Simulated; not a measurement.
Runs of the program on MoS2. Symmetry: P6_3/mmc, No. 194, hexagonal system. Conventional cell: a = 3.169 Å, b = 3.169 Å, c = 12.324 Å, α = 90.00°, β = 90.00°, γ = 120.00°. Mo (site symmetry -6m2) is surrounded by 6 S at 2.41 Å. S (site symmetry 3m) is surrounded by 3 Mo at 2.41 Å.

```tsv
task	level	cell	cutoff (eV)	smearing	points for each segment of the path	gap on the mesh (eV)	pressure (GPa)	relaxed volume (Å³/atom)	largest force (eV/Å)
band structure	PBE	as given	420	fermi-dirac 0.05 eV	14	0.93	2.0	-	0.07
relaxation of cell and atoms	BLYP+D4	relaxed	420	fermi-dirac 0.05 eV	-	0.78	0.0	17.67	-
single point	PBE	as given	420	gaussian 0.011 eV	-	0.93	2.0	-	0.07
band structure	r2SCAN	as given	500	fermi-dirac 0.05 eV	14	1.03	0.8	-	0.24
relaxation of cell and atoms	PBE	relaxed	420	fermi-dirac 0.05 eV	-	1.57	0.0	21.63	-
band structure	revPBE	as given	420	fermi-dirac 0.05 eV	14	(b)	3.9	-	0.02
band structure	RPBE	as given	420	fermi-dirac 0.05 eV	14	0.97	4.7	-	-
relaxation of cell and atoms	revPBE+D3(BJ)	relaxed	420	fermi-dirac 0.05 eV	-	0.65	0.0	(a)	-
```

Alike in all rows: potentials or basis built-in PAW; no spin polarisation; k mesh 10 × 10 × 3.

Question: Fill in the values left out.

Answer: (a) 16.55; (b) 0.96.

Caveats: the PAW data sets come from PBE, with cores solved anew for the run's functional, which leaves a small shift of forces and pressure (some runs); this functional lacks dispersion, which binds the layers, so the pressure and a relaxed spacing across them are unreliable (some runs); odd divisions of the mesh miss points on the zone boundary, where band edges often lie, so the gap on the mesh can be too wide (some runs); the plane-wave basis is chosen anew once the cell has moved, so the energies of steps on either side of that aren't comparable (some runs); the volume moved by over 15 % (some runs); this functional lacks dispersion, which binds the layers, so the pressure and a relaxed spacing across them are unreliable, and here the layers came unbound (some runs); the volume moved by +21 % from the deposited cell, more than functionals usually miss (some runs).

A k mesh can miss the band edges, and the runs leave out spin-orbit coupling on Mo.

Time and hardware: 8 timed runs behind this (inputs of 6 atoms) took 9.2 s to 2.3 min of wall time each (median 37 s), on 2 threads of Intel Xeon at 2.5 GHz (Skylake/Cascade Lake). Of these: PBE single point, 9.2 s; RPBE band structure, 22 s; revPBE band structure, 29 s; BLYP+D4 cell relaxation, 45 s; revPBE+D3(BJ) cell relaxation, 71 s; PBE cell relaxation, 2.3 min. Launch command: `dft run input.yaml --threads 2 --pin off --max-ram 5632MiB --backend cpu --events-out ev --progress --plain --runs-dir out`. Each time covers all that its run computed. The hosts were shared, so the times are rough. The program was a development build.
